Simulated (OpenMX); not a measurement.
# BN (F-43m) in OpenMX: notebook, part 2 of 2

OpenMX 3.8.5. The steps go on from the part before.

## (4) Single point, LDA, 5.96 Å³/atom

Contents of BN.dat:

```
System.CurrrentDirectory             ./
System.Name                          BN
DATA.PATH                            ./DFT_DATA13
level.of.stdout                      1
level.of.fileout                     0
Species.Number                       2
<Definition.of.Atomic.Species
  N   N6.0-s2p2d1            N_CA13
  B   B7.0-s2p2d1            B_CA13
Definition.of.Atomic.Species>

Atoms.Number                         2
Atoms.SpeciesAndCoordinates.Unit     FRAC
<Atoms.SpeciesAndCoordinates
    1  N     0.2500000000    0.2500000000    0.2500000000   2.500  2.500
    2  B     0.0000000000    0.0000000000    0.0000000000   1.500  1.500
Atoms.SpeciesAndCoordinates>

Atoms.UnitVectors.Unit               Ang
<Atoms.UnitVectors
     0.0000000000    1.8130010000    1.8130010000
     1.8130010000    0.0000000000    1.8130010000
     1.8130010000    1.8130010000    0.0000000000
Atoms.UnitVectors>

scf.XcType                           LDA
scf.SpinPolarization                 off
scf.ElectronicTemperature            580.226
scf.energycutoff                     400.0
scf.maxIter                          100
scf.EigenvalueSolver                 band
scf.Kgrid                            13 13 13
scf.Mixing.Type                      rmm-diisk
scf.Init.Mixing.Weight               0.05
scf.Min.Mixing.Weight                0.001
scf.Max.Mixing.Weight                0.3
scf.Mixing.History                   25
scf.Mixing.StartPulay                8
scf.criterion                        1.0e-8
MD.Type                              nomd
```

Potentials or basis: OpenMX 2013 LDA set, N6.0-s2p2d1, B7.0-s2p2d1, fixed grid of 25 × 25 × 25 points.

On the command line:

```bash
> openmx BN.dat -nt 1 > BN.std
```

BN.out:

```text
Required cutoff energy (Ryd) for 3D-grids = 400.0000
      Used cutoff energy (Ryd) for 3D-grids = 394.1371, 394.1371, 394.1371
  Num. of grids of a-, b-, and c-axes = 25, 25, 25

  Num.Grid1.    25
  Num.Grid2.    25
  Num.Grid3.    25

  Cell_Volume =     80.430475068997 (Bohr^3)
  GridVol     =      0.005147550404 (Bohr^3)
  Cell vectors (bohr) of the grid cell (gtv)
    gtv_a =  0.000000000000,  0.137043004281,  0.137043004281
    gtv_b =  0.137043004281,  0.000000000000,  0.137043004281
    gtv_c =  0.137043004281,  0.137043004281,  0.000000000000
    |gtv_a| =  0.193808075282
    |gtv_b| =  0.193808075282
    |gtv_c| =  0.193808075282

***********************************************************

***********************************************************
                  SCF history at MD= 1
***********************************************************

   SCF=   1  NormRD=  1.000000000000  Uele= -5.253165350232
   SCF=   2  NormRD=  1.372386041109  Uele= -5.214129340868
   SCF=   3  NormRD=  1.325424980130  Uele= -5.202657791316
   SCF=   4  NormRD=  0.710298995148  Uele= -5.041332254583
   SCF=   5  NormRD=  0.434761554811  Uele= -4.954341151908
   SCF=   6  NormRD=  0.294742951671  Uele= -4.914698764289
   SCF=   7  NormRD=  0.202062278812  Uele= -4.892848174018
   SCF=   8  NormRD=  0.138677783150  Uele= -4.879428519247
   SCF=   9  NormRD=  0.008072547837  Uele= -4.853269669361
   SCF=  10  NormRD=  0.004824179151  Uele= -4.852690557634
   SCF=  11  NormRD=  0.000138112250  Uele= -4.853337716476
   SCF=  12  NormRD=  0.000033118566  Uele= -4.853360275574
   SCF=  13  NormRD=  0.000003296561  Uele= -4.853353577337
   SCF=  14  NormRD=  0.000000283789  Uele= -4.853352877390
   SCF=  15  NormRD=  0.000000028293  Uele= -4.853352818217
   SCF=  16  NormRD=  0.000000002636  Uele= -4.853352812267

***********************************************************
        Total energy (Hartree) at MD = 1
***********************************************************

  Uele.         -4.853352812267

  Ukin.          9.745076319804
  UH0.        -387.328041315135
  UH1.           0.032352904374
  Una.         -10.021930935033
  Unl.          -0.097238638249
  Uxc0.         -2.031486607806
  Uxc1.         -2.031486607806
  Ucore.       378.541859065827
  Uhub.          0.000000000000
  Ucs.           0.000000000000
  Uzs.           0.000000000000
  Uzo.           0.000000000000
  Uef.           0.000000000000
  UvdW           0.000000000000
  Utot.        -13.190895814023

  Note:
[... 19 lines left out ...]
  (see also PRB 72, 045121(2005) for the energy contributions)

  Chemical potential (Hartree)      -0.234375000000

***********************************************************
           Eigenvalues (Hartree) of SCF KS-eq.
***********************************************************

   Chemical Potential (Hatree) =  -0.23437500000000
   Number of States            =   8.00000000000000
   Eigenvalues
              Up-spin           Down-spin

   kloop=0
   k1=  -0.46154 k2=  -0.46154 k3=  -0.46154

    1   -0.90471835807232  -0.90471835807232
    2   -0.70384100689239  -0.70384100689239
    3   -0.39072659109287  -0.39072659109287
    4   -0.39072635851570  -0.39072635851570
    5    0.06285850953153   0.06285850953153
    6    0.07101596548737   0.07101596548737
    7    0.07101620045851   0.07101620045851
    8    0.27325413900837   0.27325413900837
    9    0.62270220737543   0.62270220737543
   10    0.76034013605277   0.76034013605277
   [... 16 higher levels ...]

   kloop=1
   k1=  -0.46154 k2=  -0.46154 k3=  -0.38461

    1   -0.90936131934915  -0.90936131934915
    2   -0.68715475453757  -0.68715475453757
    3   -0.40267420036171  -0.40267420036171
    4   -0.40143817595693  -0.40143817595693
    5    0.05020465831529   0.05020465831529
    6    0.08391666816331   0.08391666816331
    7    0.09076054027693   0.09076054027693
    8    0.26177509611569   0.26177509611569
    9    0.57910908881430   0.57910908881430
   10    0.71863608550799   0.71863608550799
   [... 16 higher levels ...]

   [... 1096 further k-points ...]

   kloop=1098
   k1=   0.00000 k2=  -0.00000 k3=   0.00000

    1   -1.05468178570009  -1.05468178570009
    2   -0.32088558078770  -0.32088558078770
    3   -0.32088556846317  -0.32088556846317
    4   -0.32088555961880  -0.32088555961880
    5   -0.00158020586597  -0.00158020586597
    6   -0.00158020157845  -0.00158020157845
    7   -0.00158019443360  -0.00158019443360
    8    0.09228111315453   0.09228111315453
    9    0.73433154907799   0.73433154907799
   10    0.73433155957126   0.73433155957126
   [... 16 higher levels ...]

***********************************************************
                   Mulliken populations
***********************************************************

  Total spin moment (muB)   0.000000000

                    Up spin      Down spin     Sum           Diff
      1    N      2.821078221  2.821078221   5.642156442   0.000000000
      2    B      1.178921779  1.178921779   2.357843558   0.000000000

 Sum of MulP: up   =     4.00000 down          =     4.00000
              total=     8.00000 ideal(neutral)=     8.00000

  Decomposed Mulliken populations

    1    N          Up spin      Down spin     Sum           Diff
            multiple
  s           0    0.799842076  0.799842076   1.599684152   0.000000000
   sum over m      0.799842076  0.799842076   1.599684152   0.000000000
  s           1    0.012985467  0.012985467   0.025970934   0.000000000
   sum over m      0.012985467  0.012985467   0.025970934   0.000000000
   sum over m+mul  0.812827543  0.812827543   1.625655086   0.000000000
  px          0    0.661883473  0.661883473   1.323766947   0.000000000
  py          0    0.661883364  0.661883364   1.323766728   0.000000000
  pz          0    0.661883341  0.661883341   1.323766682   0.000000000
   sum over m      1.985650178  1.985650178   3.971300357   0.000000000
  px          1   -0.003891659 -0.003891659  -0.007783317   0.000000000
  py          1   -0.003891641 -0.003891641  -0.007783282   0.000000000
  pz          1   -0.003891642 -0.003891642  -0.007783285   0.000000000
   sum over m     -0.011674942 -0.011674942  -0.023349884   0.000000000
   sum over m+mul  1.973975236  1.973975236   3.947950473   0.000000000
  d3z^2-r^2   0    0.005954993  0.005954993   0.011909985   0.000000000
  dx^2-y^2    0    0.005955004  0.005955004   0.011910008   0.000000000
  dxy         0    0.007455147  0.007455147   0.014910294   0.000000000
  dxz         0    0.007455147  0.007455147   0.014910294   0.000000000
  dyz         0    0.007455151  0.007455151   0.014910302   0.000000000
   sum over m      0.034275442  0.034275442   0.068550883   0.000000000
   sum over m+mul  0.034275442  0.034275442   0.068550883   0.000000000

    2    B          Up spin      Down spin     Sum           Diff
            multiple
  s           0    0.240254209  0.240254209   0.480508417   0.000000000
   sum over m      0.240254209  0.240254209   0.480508417   0.000000000
  s           1    0.018487328  0.018487328   0.036974655   0.000000000
   sum over m      0.018487328  0.018487328   0.036974655   0.000000000
   sum over m+mul  0.258741536  0.258741536   0.517483072   0.000000000
  px          0    0.235256839  0.235256839   0.470513678   0.000000000
  py          0    0.235256861  0.235256861   0.470513723   0.000000000
  pz          0    0.235256859  0.235256859   0.470513718   0.000000000
   sum over m      0.705770559  0.705770559   1.411541119   0.000000000
  px          1    0.023723570  0.023723570   0.047447140   0.000000000
  py          1    0.023723690  0.023723690   0.047447380   0.000000000
  pz          1    0.023723708  0.023723708   0.047447416   0.000000000
   sum over m      0.071170968  0.071170968   0.142341935   0.000000000
   sum over m+mul  0.776941527  0.776941527   1.553883054   0.000000000
  d3z^2-r^2   0    0.022741768  0.022741768   0.045483537   0.000000000
  dx^2-y^2    0    0.022741803  0.022741803   0.045483606   0.000000000
  dxy         0    0.032585032  0.032585032   0.065170063   0.000000000
  dxz         0    0.032585036  0.032585036   0.065170072   0.000000000
  dyz         0    0.032585077  0.032585077   0.065170153   0.000000000
   sum over m      0.143238716  0.143238716   0.286477431   0.000000000
   sum over m+mul  0.143238716  0.143238716   0.286477431   0.000000000

***********************************************************
       xyz-coordinates (Ang) and forces (Hartree/Bohr)
***********************************************************

<coordinates.forces
  2
    1     N     0.90650   0.90650   0.90650  -0.000000107262 -0.000000005764 -0.000000021814
    2     B     0.00000   0.00000   0.00000   0.000000107519  0.000000005820  0.000000021916
coordinates.forces>

***********************************************************
       Fractional coordinates of the final structure
***********************************************************

     1      N     0.25000000000000   0.25000000000000   0.25000000000000
     2      B     0.00000000000000   0.00000000000000   0.00000000000000
```

Results:

- Free energy: -358.9426 eV
- Band gap on the k mesh: 4.58 eV, indirect (least direct gap 8.69 eV)
- Mulliken charges: N -0.64; B +0.64 e

Caveat: Mulliken charges move with the basis; an odd mesh through Γ misses points on the zone boundary, where band edges often lie; the basis of atomic orbitals isn't converged, which shifts pressures, moduli and gaps.

## (5) Single point, LDA, 5.84 Å³/atom (volume scaled by 0.98)

BN.dat: that of step 4 with these lines changed.

```diff
@@ -20,5 +20,5 @@
 <Atoms.UnitVectors
-     0.0000000000    1.8130010000    1.8130010000
-     1.8130010000    0.0000000000    1.8130010000
-     1.8130010000    1.8130010000    0.0000000000
+     0.0000000000    1.8008328414    1.8008328414
+     1.8008328414    0.0000000000    1.8008328414
+     1.8008328414    1.8008328414    0.0000000000
 Atoms.UnitVectors>
@@ -28,3 +28,2 @@
 scf.ElectronicTemperature            580.226
-scf.energycutoff                     400.0
 scf.maxIter                          100
@@ -40 +39,3 @@
 MD.Type                              nomd
+scf.Ngrid                            25 25 25
+scf.energycutoff                     400.0
```

On the command line:

```bash
> openmx BN.dat -nt 1 > BN.std
```

The run converged. Its results:

```yaml
Free_energy: -358.9551 eV
Band_gap_on_the_k_mesh: 4.60 eV, indirect (least direct gap 8.78 eV)
Mulliken_charges: N -0.64; B +0.64 e
```

Caveat: Mulliken charges move with the basis; an odd mesh through Γ misses points on the zone boundary, where band edges often lie; the basis of atomic orbitals isn't converged, which shifts pressures, moduli and gaps.

## (6) Single point, LDA, 6.08 Å³/atom (volume scaled by 1.02)

BN.dat: that of step 5 with these lines changed.

```diff
@@ -20,5 +20,5 @@
 <Atoms.UnitVectors
-     0.0000000000    1.8008328414    1.8008328414
-     1.8008328414    0.0000000000    1.8008328414
-     1.8008328414    1.8008328414    0.0000000000
+     0.0000000000    1.8250079791    1.8250079791
+     1.8250079791    0.0000000000    1.8250079791
+     1.8250079791    1.8250079791    0.0000000000
 Atoms.UnitVectors>
```

Potentials or basis: OpenMX 2013 LDA set, N6.0-s2p2d1, B7.0-s2p2d1, fixed grid of 25 × 25 × 25 points.

On the command line:

```bash
> openmx BN.dat -nt 1 > BN.std
```

The run converged. Its results:

* Free energy: -358.9195 eV
* Band gap on the k mesh: 4.56 eV, indirect (least direct gap 8.60 eV)
* Mulliken charges: N -0.64; B +0.64 e

Caveat: Mulliken charges move with the basis; an odd mesh through Γ misses points on the zone boundary, where band edges often lie; the basis of atomic orbitals isn't converged, which shifts pressures, moduli and gaps.

## (7) Single point, LDA, 5.72 Å³/atom (volume scaled by 0.96)

BN.dat: that of step 6 with these lines changed.

```diff
@@ -20,5 +20,5 @@
 <Atoms.UnitVectors
-     0.0000000000    1.8250079791    1.8250079791
-     1.8250079791    0.0000000000    1.8250079791
-     1.8250079791    1.8250079791    0.0000000000
+     0.0000000000    1.7884979828    1.7884979828
+     1.7884979828    0.0000000000    1.7884979828
+     1.7884979828    1.7884979828    0.0000000000
 Atoms.UnitVectors>
```

On the command line:

```bash
> openmx BN.dat -nt 1 > BN.std
```

It converged, with:

```
Free energy            : -358.9561 eV
Band gap on the k mesh : 4.62 eV, indirect (least direct gap 8.88 eV)
Mulliken charges       : N -0.64; B +0.64 e
```

Caveat: Mulliken charges move with the basis; an odd mesh through Γ misses points on the zone boundary, where band edges often lie; the basis of atomic orbitals isn't converged, which shifts pressures, moduli and gaps.

## (8) Single point, LDA, 6.20 Å³/atom (volume scaled by 1.04)

BN.dat: that of step 7 with these lines changed.

```diff
@@ -20,5 +20,5 @@
 <Atoms.UnitVectors
-     0.0000000000    1.7884979828    1.7884979828
-     1.7884979828    0.0000000000    1.7884979828
-     1.7884979828    1.7884979828    0.0000000000
+     0.0000000000    1.8368590123    1.8368590123
+     1.8368590123    0.0000000000    1.8368590123
+     1.8368590123    1.8368590123    0.0000000000
 Atoms.UnitVectors>
```

On the command line:

```bash
> openmx BN.dat -nt 1 > BN.std
```

Results (log left out):

| Property | Result |
| --- | --- |
| Free energy | -358.8868 eV |
| Band gap on the k mesh | 4.54 eV, indirect (least direct gap 8.51 eV) |
| Mulliken charges | N -0.64; B +0.64 e |

Caveat: Mulliken charges move with the basis; an odd mesh through Γ misses points on the zone boundary, where band edges often lie; the basis of atomic orbitals isn't converged, which shifts pressures, moduli and gaps.

## (9) Single point, LDA, 5.60 Å³/atom (volume scaled by 0.94)

BN.dat: that of step 8 with these lines changed.

```diff
@@ -20,5 +20,5 @@
 <Atoms.UnitVectors
-     0.0000000000    1.8368590123    1.8368590123
-     1.8368590123    0.0000000000    1.8368590123
-     1.8368590123    1.8368590123    0.0000000000
+     0.0000000000    1.7759905947    1.7759905947
+     1.7759905947    0.0000000000    1.7759905947
+     1.7759905947    1.7759905947    0.0000000000
 Atoms.UnitVectors>
```

Potentials or basis: OpenMX 2013 LDA set, N6.0-s2p2d1, B7.0-s2p2d1, fixed grid of 25 × 25 × 25 points.

On the command line:

```bash
> openmx BN.dat -nt 1 > BN.std
```

Results (log left out):

```yaml
Free_energy: -358.9444 eV
Band_gap_on_the_k_mesh: 4.63 eV, indirect (least direct gap 8.97 eV)
Mulliken_charges: N -0.65; B +0.65 e
```

Caveat: Mulliken charges move with the basis; an odd mesh through Γ misses points on the zone boundary, where band edges often lie; the basis of atomic orbitals isn't converged, which shifts pressures, moduli and gaps.

## (10) Single point, LDA, 6.32 Å³/atom (volume scaled by 1.06)

BN.dat: that of step 9 with these lines changed.

```diff
@@ -20,5 +20,5 @@
 <Atoms.UnitVectors
-     0.0000000000    1.7759905947    1.7759905947
-     1.7759905947    0.0000000000    1.7759905947
-     1.7759905947    1.7759905947    0.0000000000
+     0.0000000000    1.8485590667    1.8485590667
+     1.8485590667    0.0000000000    1.8485590667
+     1.8485590667    1.8485590667    0.0000000000
 Atoms.UnitVectors>
```

On the command line:

```bash
> openmx BN.dat -nt 1 > BN.std
```

Results (log left out):

```yaml
Free_energy: -358.8453 eV
Band_gap_on_the_k_mesh: 4.52 eV, indirect (least direct gap 8.42 eV)
Mulliken_charges: N -0.64; B +0.64 e
```

Caveat: Mulliken charges move with the basis; an odd mesh through Γ misses points on the zone boundary, where band edges often lie; the basis of atomic orbitals isn't converged, which shifts pressures, moduli and gaps.

## (11) Equation of state, LDA

No new run: the results of the series are fitted here.

It converged, with:

| Item | Value |
| --- | --- |
| Equilibrium volume | 5.77 Å³/atom |
| Bulk modulus | 397 GPa |
| Pressure derivative of the bulk modulus | 3.5 |

Energy against volume, from the lowest point:
```tsv
volume (Å³/atom)	energy (meV/atom)
5.602	5.85
5.721	0.00
5.840	0.49
5.959	6.77
6.078	18.33
6.198	34.66
6.317	55.40
```

Caveat: volumes in these bases differ from converged ones by about 1 %, for some elements by several; the basis of atomic orbitals isn't converged, which shifts pressures, moduli and gaps.

## (12) The runs side by side

```csv
task,level,potentials or basis,max SCF cycles,"grid points, held for all volumes",gap on the mesh (eV),pressure (GPa)
band structure,PBE,"OpenMX 2013 PBE set, N6.0-s2p2d1, B7.0-s2p2d1, grid cutoff 400 Ry",100,-,4.69,0.9
band structure,LDA,"OpenMX 2013 LDA set, N6.0-s2p2d1, B7.0-s2p2d1, grid cutoff 400 Ry",100,-,4.58,-12.1
equation of state,LDA,"OpenMX 2013 LDA set, N6.0-s2p2d1, B7.0-s2p2d1, fixed grid of 25 × 25 × 25 points",-,25 × 25 × 25,-,-
```

Alike in all rows: no spin polarisation; cell as given; k mesh 13 × 13 × 13; smearing fermi-dirac 0.05 eV.

Caveats: the basis of atomic orbitals isn't converged, which shifts pressures, moduli and gaps; volumes in these bases differ from converged ones by about 1 %, for some elements by several (some runs).

Total energies depend on the potentials used, so only differences within one code and one set of settings carry meaning.

## (13) How close it comes

Step 2. Against the measured gap of BN, 6.4 eV (indirect; 300 K; a printed reference work, monograph), the calculated 4.62 eV is off by -1.78 eV. The value is that of PBE in an atomic basis (OpenMX 2013 PBE set, N6.0-s2p2d1, B7.0-s2p2d1, grid cutoff 400 Ry), whose error adds to the functional's,, without temperature or zero-point motion. Semilocal functionals fall short of measured gaps as a rule. The cell is a database's relaxed one, not the measured one, which moves gaps too.

Step 3. A measured gap of BN is 6.4 eV (indirect; 300 K; a printed reference work, monograph); the calculated 4.50 eV misses it by -1.90 eV. The value is that of LDA in an atomic basis (OpenMX 2013 LDA set, N6.0-s2p2d1, B7.0-s2p2d1, grid cutoff 400 Ry), whose error adds to the functional's,, without temperature or zero-point motion. Semilocal functionals fall short of measured gaps as a rule. The cell is a database's relaxed one, not the measured one, which moves gaps too.

Step 11. A measured bulk modulus of BN is 395 GPa (300 K; quoted in “Effect of nanostructuration on compressibility of cubic BN”, 2012, arxiv:1208.3664); the calculated 397 GPa misses it by +0.5 %. The fit is for a static lattice scaled at fixed shape and fixed fractional positions.
